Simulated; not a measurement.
## Sb: the effect of target pressure

Crystal: Sb.

```xyz
1
Lattice="0.0000 2.3712 2.3712 2.3712 0.0000 2.3712 2.3712 2.3712 0.0000" Properties=species:S:1:pos:R:3 pbc="T T T"
Sb    0.0000    0.0000    0.0000
```

This isn't the form of Sb at room conditions, which is rhombohedral.

Alike in all runs:

- Program: an electronic-structure code
- Task: relaxation of cell and atoms
- Functional: PBEsol
- Potentials or basis: all-electron LAPW, scalar-relativistic
- Basis error allowed: 0.001 eV/atom
- k mesh: 10 × 10 × 10
- Occupations: fermi-dirac, width 0.05 eV
- Spin: no spin polarisation

Each run relaxes the cell or the atoms first.

| target pressure | relaxed volume (Å³/atom) |
| --- | --- |
| 0 GPa | ? |
| 5 GPa | 24.45 |
| 10 GPa | 23.24 |
| 20 GPa | 21.52 |
| 30 GPa | 20.32 |

Q: What does the run with target pressure 0 GPa give?

A: Relaxed volume 26.15 Å³/atom.

Worked out: In Murnaghan's law V^(-B') rises as a straight line in P. The other rows fit best with B' = 4.3, V0 = 26.08 Å³/atom and B0 = 67 GPa, which gives 26.08 Å³/atom at 0 GPa, against the run's 26.15.

Caveats: the volume moved by over 15 % (some runs).

Runs at the PBE level aren't shown here.

Timing: 5 timed runs behind this (PBEsol cell relaxation) took 8.6 to 12 s of wall time each (median 12 s), on one thread of Arm Neoverse V1. Launch command: `dft run input.yaml --threads 1 --pin off --max-ram 3072MiB --backend cpu --events-out ev --progress --plain --runs-dir out`. The hosts were shared, so the times are rough. The program was a development build.
